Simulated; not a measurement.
## HgPd (P4/mmm) under several functionals

Plane-wave DFT with scalar-relativistic PAW potentials. The same structure was relaxed (cell and atoms, symmetry kept) in separate runs at each level. No spin polarisation.

Problem. How do the levels LDA, PBE, PBEsol, r2SCAN compare?

Solution.
| level | cutoff (eV) | k mesh | V (Å³/atom) | a (Å) | c (Å) | B0 (GPa) |
| --- | --- | --- | --- | --- | --- | --- |
| LDA | 420 | 14×14×12 | 16.433 | 2.979 | 3.703 | – |
| PBEsol | 420 | 14×14×12 | 16.947 | 3.010 | 3.742 | 147 |
| r2SCAN | 500 | 14×14×12 | 17.479 | 3.043 | 3.775 | 129 |
| PBE | 420 | 14×14×12 | 17.992 | 3.070 | 3.817 | – |

The usual order of volumes, LDA < PBEsol < PBE, holds here (16.433, 16.947, 17.992 Å³/atom). As a rule LDA overbinds; PBEsol, built on the gradient expansion of slowly varying densities, lies between LDA and PBE; PBE's stronger gradient term for exchange weakens bonds. r2SCAN lies 2.8 % under PBE in volume. B0 goes from 146.6 to 129.3 GPa as the volume grows by 3.1 %; on one curve with B' = 5.8 the volume alone, B ∝ V^(−B'), would give 122.6 GPa, and the rest of the difference is the functional's own stiffness.

Spin–orbit coupling is left out, which can shift energies with elements as heavy as these.

Timing: 15 of the runs behind this (inputs of 2 atoms) took 16 s to 3.2 min of wall time each (median 51 s), on one thread of Arm Neoverse V1 or Arm Neoverse V2 (where recorded). Among them: PBEsol fixed-volume relaxation (4 runs), 16 to 20 s each; r2SCAN cell relaxation, 3.2 min. Each time covers all that its run computed. Some hosts were shared, and the program was a development build.
